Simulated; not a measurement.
TaS2: the effect of functional

The system is TaS2.

```
Ta S
1.0
     3.39408    0.00000    0.00000
    -1.69704    2.93936    0.00000
     0.00000    0.00000    5.93711
Ta S
1 2
Cartesian
  0.0000 0.0000 0.0000
  1.6970 0.9798 4.4528
  0.0000 1.9596 1.4843
```

The cell isn't the ideal one: volume scaled by 1.04.

Alike in all runs:

| Item | Value |
| --- | --- |
| Program | unnamed code |
| Task | single point |
| Potentials or basis | all-electron LAPW, scalar-relativistic |
| Cutoff | 250 eV (chosen from the basis error) |
| Basis error allowed | 0.002 eV/atom |
| k mesh | 9 × 9 × 5 |
| Occupations | fermi-dirac, width 0.05 eV |
| Spin | no spin polarisation |

Q: One run gave: pressure 1.9 GPa; largest force 0.34 eV/Å. Which functional did it use?
A. LDA
B. PBEsol
C. r2SCAN

A: C.

| functional | pressure (GPa) | largest force (eV/Å) |
| --- | --- | --- |
| LDA | -3.8 | 0.14 |
| PBEsol | -1.0 | 0.35 |
| r2SCAN | 1.9 | 0.34 |

Caveats: this functional lacks dispersion, which binds the layers, so the pressure and a relaxed spacing across them are unreliable (some runs).

Wall time of the runs with 3 atoms in the input: LDA single point, 3.9 s; PBEsol single point, 4 s; r2SCAN single point, 5 s. They ran on 2 threads of AMD EPYC 9R45 (Zen 5). The times give a sense of scale, and aren't a controlled comparison. The hosts were shared with other jobs. The program was a development build.
